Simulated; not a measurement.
Debugging a calculation of Si

Someone meant to compute Si with PBE, plane waves and PAW and wrote this input.

```yaml
crystal:
  lattice:
    - [-1.7520521293, 1.7520521293, 1.7520521293]
    - [1.7520521293, -1.7520521293, 1.7520521293]
    - [1.7520521293, 1.7520521293, -1.7520521293]
  atoms:
    - { symbol: Si, position: [0.206, 0.206, 0.206] }
    - { symbol: Si, position: [0.5, 0.0, 0.294] }
    - { symbol: Si, position: [0.294, 0.5, 0.0] }
    - { symbol: Si, position: [0.0, 0.294, 0.5] }
    - { symbol: Si, position: [0.794, 0.794, 0.794] }
    - { symbol: Si, position: [0.5, 0.0, 0.706] }
    - { symbol: Si, position: [0.706, 0.5, 0.0] }
    - { symbol: Si, position: [0.0, 0.706, 0.5] }
basis:
  ecutwfc: 420
kpoints:
  mp_grid: { grid: [8, 8, 8] }
hamiltonian:
  xc: pbe
scf:
  occupations: { method: gaussian, width: 0.1 }
  max_iter: 95
output:
  forces: true
  stress: true
  eigenvalues: true
```

Command:

```bash
dft run input.yaml --threads 2 --pin off --max-ram 5120MiB --backend cpu --events-out ev --progress --plain --runs-dir out
```

The program printed (HF is the Harris–Foulkes energy, dr2 the density residual in eV):

```text
Pseudopotential: Si, paw, valence charge 4, recommended cutoff 420 eV (normal)
Crystal: 8 atoms, lattice volume = 21.513 Å³
Basis set: ecut = 420 eV, 429 PW (Γ), exchange–correlation on 48×48×48 points (8 copies of the dense FFT grid, shifted against one another)
Bands: 24, of which v1, the nominal top of the filled ones, is band 16 counted from 1 (15 counted from 0)
Symmetry: 24 space group operations
Space group: Ia-3 (ITA 206), of the structure as read, at distance tolerance 2.8e-5 Å
k-points: 35 of 512
Initial density: superposition of atomic densities, corrected by the library's trained network
SCF iter   1: HF=-4772.288984 eV  Δρ=2.01e0  dr2=4.14e2
SCF iter   2: HF=-4605.108931 eV  Δρ=4.37e-1  dr2=2.36e1
SCF iter   3: HF=-4597.437375 eV  Δρ=1.35e-1  dr2=1.48e0
SCF iter   4: HF=-4597.278796 eV  Δρ=8.58e-3  dr2=4.99e-3
SCF iter   5: HF=-4597.292691 eV  Δρ=4.21e-3  dr2=1.65e-3
SCF iter   6: HF=-4597.292277 eV  Δρ=8.19e-4  dr2=4.07e-5
SCF iter   7: HF=-4597.292304 eV  Δρ=1.12e-4  dr2=6.32e-7
SCF iter   8: F=-4597.292306 eV  HF=-4597.292306 eV  Δρ=2.46e-5  dr2=6.53e-8
SCF 1 converged in 8 iterations: F = -4597.292306 eV  dr2 = 6.53e-8
SCF converged after 8 iterations
Free energy (F): -4597.292306 eV
E sigma→0 (E₀):  -4597.287672 eV
Entropy (-TS):   -0.009267 eV (-1.158 meV/atom)
Fermi energy:    57.408626 eV
--- Forces (eV/Å), atoms counted from 1 ---
  atom   1  Si    27.81569681    27.81569681    27.81569681
  atom   2  Si   -27.81569681   -27.81569681    27.81569681
  atom   3  Si    27.81569681   -27.81569681   -27.81569681
  atom   4  Si   -27.81569681    27.81569681   -27.81569681
  atom   5  Si   -27.81569681   -27.81569681   -27.81569681
  atom   6  Si    27.81569681    27.81569681   -27.81569681
  atom   7  Si   -27.81569681    27.81569681    27.81569681
  atom   8  Si    27.81569681   -27.81569681    27.81569681
--- Stress (GPa, compression-positive) ---
     5300.243707       0.000000       0.000000
        0.000000    5300.243707      -0.000000
        0.000000      -0.000000    5300.243707
  P = ⅓ Tr σ = 5300.2437 GPa (53002.437 kbar)
```

Problem. What is the cause?
A. Spin-orbit coupling without non-collinear spin
B. A smearing wider than the gap allows
C. A total moment locked at a wrong value
D. Lattice vectors converted from bohr twice
E. An SCF threshold too tight for the iterations allowed

Solution. D. Every length is 0.529 of its true value, so the cell is crushed to 15 % of its volume. The cure is the vectors in angstrom.

Fix (which also takes the iteration limit of the reference run):

```diff
 crystal:
   lattice:
-    - [-1.7520521293, 1.7520521293, 1.7520521293]
-    - [1.7520521293, -1.7520521293, 1.7520521293]
-    - [1.7520521293, 1.7520521293, -1.7520521293]
+    - [-3.3109, 3.3109, 3.3109]
+    - [3.3109, -3.3109, 3.3109]
+    - [3.3109, 3.3109, -3.3109]
 scf:
-  max_iter: 95
```

The mended run converges, with a pressure of 0.96 GPa, a largest force of 0.179 eV/Å, no gap. The faulty run's energy lay 60.99 eV per atom higher.

Time of the mended run: 14 s on 2 threads of AMD EPYC (Zen 3), with other jobs on the host, peak memory 0.46 GiB.

This form isn't the element's structure at ambient conditions.